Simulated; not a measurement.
# Calculated with an electronic-structure code: SrLi2Nb2O7, relaxation

Launch command:

```bash
dft run input.yaml --threads 2 --pin off --max-ram 2560MiB --backend cpu --events-out ev --progress --plain --runs-dir out
```

Input:

```yaml
crystal:
  lattice:
    - [-2.828863, 2.832605, 0.0]
    - [2.828863, 0.0, 9.108251]
    - [2.828863, 2.832605, 0.0]
  atoms:
    - { symbol: O, position: [0.2855, 0.571, 0.7145] }
    - { symbol: O, position: [0.7145, 0.429, 0.2855] }
    - { symbol: Sr, position: [0.0, 0.0, 0.0] }
    - { symbol: O, position: [0.5, 0.0, 0.5] }
    - { symbol: Nb, position: [0.38456, 0.76912, 0.61544] }
    - { symbol: Nb, position: [0.61544, 0.23088, 0.38456] }
    - { symbol: Li, position: [0.25, 0.5, 0.25] }
    - { symbol: Li, position: [0.75, 0.5, 0.75] }
    - { symbol: O, position: [0.1073, 0.2146, 0.3927] }
    - { symbol: O, position: [0.3927, 0.7854, 0.1073] }
    - { symbol: O, position: [0.8927, 0.7854, 0.6073] }
    - { symbol: O, position: [0.6073, 0.2146, 0.8927] }
  symmetry: { tolerance: 0.0003 }
kpoints:
  mp_grid: { grid: [5, 5, 5], shift: [0, 0, 0] }
magnetization:
  spin_polarized: false
scf:
  occupations: { method: fermi_dirac, width: 0.0384 }
  lower_state_search: "off"
hamiltonian:
  pseudopotentials: { kind: paw }
  xc: pbe
basis:
  ecutwfc: 420
  fft_grid_basis: typed
relax:
  max_steps: 40
  cell: { p_target: 0.0 }
  f_tol: 0.03
output:
  forces: true
  stress: true
  eigenvalues: true
  populations: true
  elf: true
  write_potential: true
  volumetric_format: npy
  dos:
    e_range: [-12, 8]
    de: 0.05
    projected: { site_lists: { Li: [Li], Nb: [Nb], O: [O], Sr: [Sr] } }
  write_density: true
  bader: false
checkpoint:
  read: saved_state
```

Origin of the cell: a database entry, scaled a little.

The saved state is a converged single point of the same cell.

Excerpt of the output:

```
Pseudopotentials: kind: paw
Pseudopotential: O, paw, valence charge 6, recommended cutoff 420 eV (normal), O.paw
Pseudopotential: Sr, paw, valence charge 10, recommended cutoff 420 eV (normal), Sr.paw
Pseudopotential: Nb, paw, valence charge 13, recommended cutoff 420 eV (normal), Nb.paw
Pseudopotential: Li, paw, valence charge 3, recommended cutoff 420 eV (normal), Li.paw
Functional definition: PBE
  exchange = pbe_x(kappa = kappa, mu = beta*pi^2/3)
  correlation = pbe_c(beta = beta)
Crystal: 12 atoms, lattice volume = 145.970 Å³
Basis set: ecut = 420 eV, 2827 PW (Γ), exchange–correlation on 54×128×54 points (8 copies of the dense FFT grid, shifted against one another)
Bands: 54, of which v1, the nominal top of the filled ones, is band 42 counted from 1 (41 counted from 0)
[… 12 lines left out …]
Initial density: read from a saved state, or passed on in memory by an earlier SCF of this step, an earlier step, the calling program or the single point that the run made first
Functional: x = pbe(κ = 0.804, μ = 0.219515), c = pbe(β = 0.066725)
SCF iter   1: F=—  HF=-17044.932662 eV  Δρ=5.00e-4  dr2=1.55e-4
SCF iter   2: F=—  HF=-17044.933520 eV  Δρ=2.64e-4  dr2=3.94e-5
SCF iter   3: F=—  HF=-17044.934689 eV  Δρ=1.06e-4  dr2=1.48e-5
SCF iter   4: F=—  HF=-17044.934698 eV  Δρ=2.32e-5  dr2=6.88e-7
SCF iter   5: F=—  HF=-17044.934698 eV  Δρ=9.46e-6  dr2=1.18e-7
SCF iter   6: F=-17044.934698 eV  HF=-17044.934698 eV  Δρ=5.30e-6  dr2=3.50e-8
relax step   1: F+E_penalty+E_count = -17044.934698 eV  Δ(F+E_penalty+E_count) = +0.000e0 eV  max|allowed force component| = 2.506e0 eV/Å  Δτ_max = 0.0000 Å  P = +2.368 GPa  Ω = 145.970 Å³  ( […]
relax step   2: F+E_penalty+E_count = -17045.114038 eV  Δ(F+E_penalty+E_count) = -1.793e-1 eV  max|allowed force component| = 6.987e-1 eV/Å  Δτ_max = 0.0645 Å  P = -0.233 GPa  Ω = 145.462 Å³ […]
relax step   3: F+E_penalty+E_count = -17045.136270 eV  Δ(F+E_penalty+E_count) = -2.223e-2 eV  max|allowed force component| = 5.675e-2 eV/Å  Δτ_max = 0.0098 Å  P = +0.248 GPa  Ω = 144.685 Å³ […]
relax step   4: F+E_penalty+E_count = -17045.136515 eV  Δ(F+E_penalty+E_count) = -2.445e-4 eV  max|allowed force component| = 2.311e-2 eV/Å  Δτ_max = 0.0068 Å  P = +0.015 GPa  Ω = 144.958 Å³ […]
relax step   5: F+E_penalty+E_count = -17045.136028 eV  Δ(F+E_penalty+E_count) = +4.868e-4 eV  max|allowed force component| = 2.508e-2 eV/Å  Δτ_max = 0.0065 Å  P = -0.056 GPa  Ω = 145.190 Å³ […]
relax step   6: F+E_penalty+E_count = -17045.136165 eV  Δ(F+E_penalty+E_count) = -1.372e-4 eV  max|allowed force component| = 1.743e-2 eV/Å  Δτ_max = 0.0026 Å  P = +0.077 GPa  Ω = 145.153 Å³ […]
relax step   7: F+E_penalty+E_count = -17045.135915 eV  Δ(F+E_penalty+E_count) = +2.498e-4 eV  max|allowed force component| = 3.918e-3 eV/Å  Δτ_max = 0.0011 Å  P = -0.008 GPa  Ω = 145.236 Å³ […]
relax step   8: F+E_penalty+E_count = -17045.133623 eV  Δ(F+E_penalty+E_count) = +2.292e-3 eV  max|allowed force component| = 3.796e-3 eV/Å  Δτ_max = 0.0000 Å  P = -0.030 GPa  Ω = 145.236 Å³  stress off target by 7.16e-2 GPa […]
relax step   9: F+E_penalty+E_count = -17045.133578 eV  Δ(F+E_penalty+E_count) = +4.543e-5 eV  max|allowed force component| = 1.071e-3 eV/Å  Δτ_max = 0.0016 Å  P = -0.000 GPa  Ω = 145.256 Å³ […]
relax step  10: F+E_penalty+E_count = -17045.133687 eV  Δ(F+E_penalty+E_count) = -1.094e-4 eV  max|allowed force component| = 1.021e-3 eV/Å  Δτ_max = 0.0000 Å  P = +0.001 GPa  Ω = 145.256 Å³  stress off target by 1.36e-2 GPa […]
SCF 10 converged in 7 iterations: F = -17045.133687 eV  dr2 = 7.81e-12
basis re-selected at this cell: Δ(F+E_penalty+E_count) = -1.094e-4 eV, ΔP = +0.001 GPa vs the last step (what re-selecting the basis moved, of the pressure what is left beyond the Pulay corre […]
SCF converged after 7 iterations
Free energy (F): -17045.133687 eV
Harris-Foulkes:  -17045.133687 eV  (|F-HF|=5.09e-11)
Internal energy: -17045.133687 eV  (E = F + TS)
E sigma→0 (E₀):  -17045.133687 eV
Fermi energy:    8.263141 eV
--- Per-component energies (eV) ---
  E_band       = -620.796825
  E_kinetic    = 2306.333853
  E_local      = -5708.745432  (includes V_loc(G=0)·N_el)
  E_nonlocal   = 698.379693
  E_hartree    = 1944.756467
  E_xc         = -1066.820815
  E_vxc        = -1280.140809  (∫ρ·V_xc dr)
  E_paw        = -9985.902262  (= ΣΔE_a)
  E_vpaw       = -526.154138  (= ΣTr[D̂ρ^β])
  E_aug_tail   = 0.017171  (compensation charges beyond the density's cutoff)
  E_ewald      = -5233.152363
  E_smearing   = -0.000000  (= −TS)
  Σ components = -17045.133687   (vs F -17045.133687, Δ=0.00e0)
--- Forces (eV/Å), atoms counted from 1 ---
  atom   1  O      0.000000     0.000000    -0.000026
  atom   2  O     -0.000000     0.000000     0.000026
  atom   3  Sr    -0.000000    -0.000000     0.000000
  atom   4  O     -0.000000     0.000000     0.000000
  atom   5  Nb     0.000000     0.000000    -0.001021
  atom   6  Nb    -0.000000     0.000000     0.001021
  atom   7  Li     0.000000    -0.000000    -0.000000
  atom   8  Li     0.000000     0.000000     0.000000
  atom   9  O     -0.000000    -0.000000    -0.000137
  atom  10  O      0.000000    -0.000000     0.000137
  atom  11  O      0.000000     0.000000     0.000137
  atom  12  O     -0.000000     0.000000    -0.000137
  max |Σ_I F_I| component: 2.17e-19 eV/Å
--- Stress (GPa, compression-positive) ---
       -0.006086       0.000000      -0.000000
        0.000000      -0.005324       0.000000
       -0.000000       0.000000       0.013555
  P = ⅓ Tr σ = 0.0007 GPa (0.007 kbar)
--- Relaxed structure (8 steps of the walk, 8 accepted, 2 SCFs on fresh bases) ---
  F+E_penalty+E_count = -17045.133687 eV   max|allowed force component| = 1.021e-3 eV/Å   (the final SCF, on the basis selected at the relaxed cell)
  cell:  # Å, volume = 145.2560 Å³
    - [-2.813671, 2.813657, 0.0]
    - [2.813671, 2.687e-19, 9.174018]
    - [2.813671, 2.813657, 0.0]
  atoms:
    - { symbol: O, position: [0.282427, 0.564854, 0.717573] }
    - { symbol: O, position: [0.717573, 0.435146, 0.282427] }
    - { symbol: Sr, position: [0.0, 0.0, 0.0] }
    - { symbol: O, position: [0.5, 0.0, 0.5] }
    - { symbol: Nb, position: [0.384939, 0.769879, 0.615061] }
    - { symbol: Nb, position: [0.615061, 0.230121, 0.384939] }
    - { symbol: Li, position: [0.250000, 0.500000, 0.25] }
    - { symbol: Li, position: [0.750000, 0.500000, 0.750000] }
    - { symbol: O, position: [0.104746, 0.209492, 0.395254] }
    - { symbol: O, position: [0.395254, 0.790508, 0.104746] }
    - { symbol: O, position: [0.895254, 0.790508, 0.604746] }
    - { symbol: O, position: [0.604746, 0.209492, 0.895254] }
--- Löwdin populations: 12 sites ---
  site symbol       q [e]
     0      O      6.8384
     1      O      6.8384
     2     Sr      8.2420
     3      O      6.8967
     4     Nb     11.5615
     5     Nb     11.5615
     6     Li      2.2488
     7     Li      2.2488
     8      O      6.7407
     9      O      6.7407
    10      O      6.7407
    11      O      6.7407
  spilling = 0.007158 (of n_electrons = 84.000000)
```

Before:

Space group Fmmm (No. 69); the run's cell has a = 4.003 Å, b = 9.537 Å, c = 4.003 Å, α = 77.90°, β = 89.92°, γ = 102.10°. Shortest distances: Nb–O 1.80 Å, Li–O 2.10 Å, O–O 2.80 Å, O–Sr 2.80 Å, Li–Li 2.83 Å, Li–Nb 3.16 Å.

After:

Space group I4/mmm (No. 139); the run's cell has a = 3.979 Å, b = 9.596 Å, c = 3.979 Å, α = 78.03°, β = 90.00°, γ = 101.97°. Shortest distances: Nb–O 1.88 Å, Li–O 2.08 Å, O–O 2.77 Å, O–Sr 2.77 Å, Li–Li 2.81 Å, Li–Nb 3.18 Å.

```yaml
Free_energy_lowered_by: 16.6 meV/atom
Volume_change: -0.49 %
Final_pressure: 0.00 GPa
Relaxation_steps_listed: 10
Formation_energy_elements_under_the_same_functional_gases_as_molecules_uncorrected: -2.683 eV/atom
Gap_on_the_mesh: 1.67 eV
```

Caveats: the database entry stands far from equilibrium and may be faulty; the relaxation held the start's symmetry, so the end may be a saddle point.

The run took 92 s of wall time on 2 CPU thread(s) of a shared host, from a saved density.
